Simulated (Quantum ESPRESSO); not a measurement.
PbO (Litharge):

```
Pb O
1.0
     3.99000    0.00000    0.00000
     0.00000    3.99000    0.00000
     0.00000    0.00000    5.01000
Pb O
2 2
Direct
  0.50000 0.00000 0.76000
  0.00000 0.50000 0.24000
  0.50000 0.50000 0.00000
  0.00000 0.00000 0.00000
```

```yaml
Program: Quantum ESPRESSO 7.5
Task: relaxation of cell and atoms
Functional: PBEsol
Potentials_or_basis: GBRV 1.5 PBEsol
Cutoff: 612 eV
Density_cutoff: 4898 eV
k_mesh: 6 × 6 × 5
Occupations: fermi-dirac, width 0.05 eV
Spin: no spin polarisation
```

At the start: pressure -1.2 GPa; volume 19.94 Å³/atom.

Q: How do energy, volume and symmetry change on relaxing?

A: Over 6 steps the energy falls by 2.1 meV/atom; space group P4/nmm (No. 129, to 0.05 Å).

The path:
| step | energy change (eV) | largest force (eV/Å) | pressure (GPa) | volume (Å³) |
| --- | --- | --- | --- | --- |
| 1 | 0.0000 | 0.3656 | -1.23 | 79.76 |
| 2 | -0.0040 | 0.2595 | -0.83 | 79.63 |
| 3 | -0.0079 | 0.0103 | 0.13 | 79.33 |
| 4 | -0.0079 | 0.0098 | 0.12 | 79.35 |
| 5 | -0.0084 | 0.0160 | -0.02 | 79.88 |
| 6 | -0.0084 | 0.0020 | -0.02 | 79.78 |

Final structure:
```
Pb O
1.0
     3.98932    0.00000    0.00000
     0.00000    3.98932    0.00000
     0.00000    0.00000    5.01309
Pb O
2 2
Direct
  0.50000 0.00000 0.76466
  0.00000 0.50000 0.23534
  0.50000 0.50000 0.00000
  0.00000 0.00000 0.00000
```

The PBEsol cell relaxation behind this (4 atoms in its input) took 3.5 min on 2 MPI ranks of Arm Neoverse V2. The host was shared, so the time is rough.
